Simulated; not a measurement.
**InTe: single point with PBE**

Crystal: InTe.

```
CELL_PARAMETERS angstrom
0.00000 3.08000 3.08000
3.08000 0.00000 3.08000
3.08000 3.08000 0.00000
ATOMIC_POSITIONS crystal
Te 0.50000 0.50000 0.50000
In 0.00000 0.00000 0.00000
```

```json
{"Program": "unnamed code", "Task": "single point", "Functional": "PBE", "Potentials or basis": "all-electron LAPW, scalar-relativistic", "Cutoff": "199 eV (chosen from the basis error)", "Basis error allowed": "0.001 eV/atom", "k mesh": "8 × 8 × 8", "Occupations": "gaussian, width 0.016 eV", "Spin": "no spin polarisation"}
```

```yaml
Pressure: 3.0 GPa
Band_gap_on_the_k_mesh: none (metal or under the smearing width)
```

Levels at points of the mesh, in eV from the Fermi level:
| k point | band 20 | band 21 | band 22 | band 23 | band 24 | band 25 | band 26 | band 27 |
| --- | --- | --- | --- | --- | --- | --- | --- | --- |
| (0.00, 0.00, 0.00) | -2.34 | -1.77 | -1.77 | -1.77 | 5.19 | 5.19 | 5.19 | 5.43 |
| (0.00, 0.00, -0.50) | -7.13 | -1.52 | -1.52 | 1.00 | 1.83 | 1.83 | 2.00 | 8.56 |
| (0.00, -0.50, -0.50) | -5.40 | -4.14 | -3.41 | -3.41 | 2.63 | 6.78 | 6.78 | 7.96 |

It took 9.4 s on 1 thread of Arm Neoverse V1 (shared host), peak memory 0.31 GiB.

Spin-orbit coupling is left out, which matters for the levels of Te.
